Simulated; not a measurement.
## A series in space group Fm-3m

All 4 crystals share space group Fm-3m (No. 225) and the same kinds of sites, 2 atoms in the primitive cell. They are database entries and needn't be the stable phases. The set is a selection: crystals with unstable modes on a coarse mesh or in a metal were left out. Cells are relaxed by PAW under the functional.

Quantity: harmonic phonons by finite displacements (no LO-TO term; negative means unstable), on a 2×2×2 q mesh. Level: PBEsol, all-electron LAPW, scalar-relativistic.

| crystal | cell (conventional) | k mesh | smearing (eV) |
| --- | --- | --- | --- |
| KF | a = 5.308 Å | 6×6×6 | none |
| NaH | a = 4.791 Å | 8×8×8 | none |
| NiH | a = 3.671 Å | 18×18×18 | 0.10 |
| RbH | a = 5.924 Å | 6×6×6 | none |

Task: Rank them by lowest at L, lowest first.
A. RbH
B. NaH
C. KF
D. NiH

Result: A (52.4 cm⁻¹), C (111 cm⁻¹), B (125 cm⁻¹), D (148 cm⁻¹).

All values:

| crystal | highest mode (cm⁻¹) | lowest at L (cm⁻¹) | lowest at X (cm⁻¹) | highest at Γ (cm⁻¹) |
| --- | --- | --- | --- | --- |
| KF | 255 | 111 | 89.5 | 179 |
| NaH | 876 | 125 | 140 | 519 |
| NiH | 960 | 148 | 189 | 605 |
| RbH | 724 | 52.4 | 52.4 | 433 |

Known limits: no spin polarisation, a magnetic state may lie lower (NiH); responses of metals move with mesh and smearing (NiH).

Cost: 4 of the runs behind this (PBEsol phonon) took 54 s to 23 min of wall time each, on one thread of Arm Neoverse V1 or Arm Neoverse V2. Launch command: `dft run input.yaml --threads 1 --pin off --max-ram 3072MiB --backend cpu --events-out ev --progress --plain --runs-dir out`. The hosts were shared, and the program was a development build.
